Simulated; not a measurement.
YOF (P4/nmm), an elastic constant from a strain scan

Method: DFT PBE, scalar-relativistic, plane waves, PAW. The runs took a 420 eV cutoff, a Γ-centred 6×6×4 mesh and Gaussian smearing (0.05 eV). No spin polarisation. Energies are free energies at this smearing, counted from the undisturbed cell; pressure is positive in compression.

Zero of the scan (relaxed at this level; it needn't be the usual structure):

```
CELL_PARAMETERS angstrom
3.85978 0.00000 0.00000
0.00000 3.85978 0.00000
0.00000 0.00000 5.49972
ATOMIC_POSITIONS crystal
Y 0.50000 0.00000 0.70956
Y 0.00000 0.50000 0.29044
O 0.00000 0.00000 0.50000
O 0.50000 0.50000 0.50000
F 0.50000 0.50000 0.00000
F 0.00000 0.00000 0.00000
```

The cell is strained by ε times the Voigt pattern (0, 1, 0, 0, 0, 0) (xx, yy, zz, yz, xz, xy; engineering shear) with fractional coordinates fixed. The cell holds 6 atoms in V0 = 81.93 Å³. The stress column is τ = (1/V0) dE/dε, got from the stress tensor σ (compression positive) at each point as −det(1 + εP) σ : P(1 + εP)⁻¹, with P the pattern as a tensor.

```csv
ε,ΔE (meV/atom),τ (GPa)
-0.1000,133.038,-35.579
-0.0750,69.801,-24.104
-0.0500,28.969,-14.518
-0.0250,6.776,-6.563
0.0000,0.000,-0.017
0.0250,5.855,5.323
0.0500,21.950,9.634
0.0750,46.264,13.068
0.0875,60.996,14.498
0.1000,?,?
```

Question: Which combination of elastic constants does this scan measure, and how large is it?

Answer: For small ε, τ = τ0 + Kε with K = pᵀCp, which for this pattern is C22 in the Cartesian frame shown. The parabola through τ at ε = -0.0250, 0 and 0.0250 has slope K = 238 GPa at zero. The energies per cell, E = NΔE, of the same two points give K = 2[E(ε₊)/ε₊ − E(ε₋)/ε₋]/[(ε₊ − ε₋)V0] = 237 GPa, in agreement. These are clamped-ion values.

Question: Predict the withheld row at ε = 0.1000 from the harmonic law, and compare.

Answer: ΔE = V0(τ0 ε + Kε²/2)/N = 101.169 meV/atom and τ = 23.76 GPa. The calculation gives 77.093 meV/atom and 15.76 GPa: the energy lies 24 % below the harmonic value, as bonds soften when stretched.

Forces appear on the atoms along this scan, and letting them relax would lower the energy and soften the response.

Cost: 10 runs of about 0.55 core-minutes in all, on Intel Xeon 6975P-C (Granite Rapids) (shared hosts).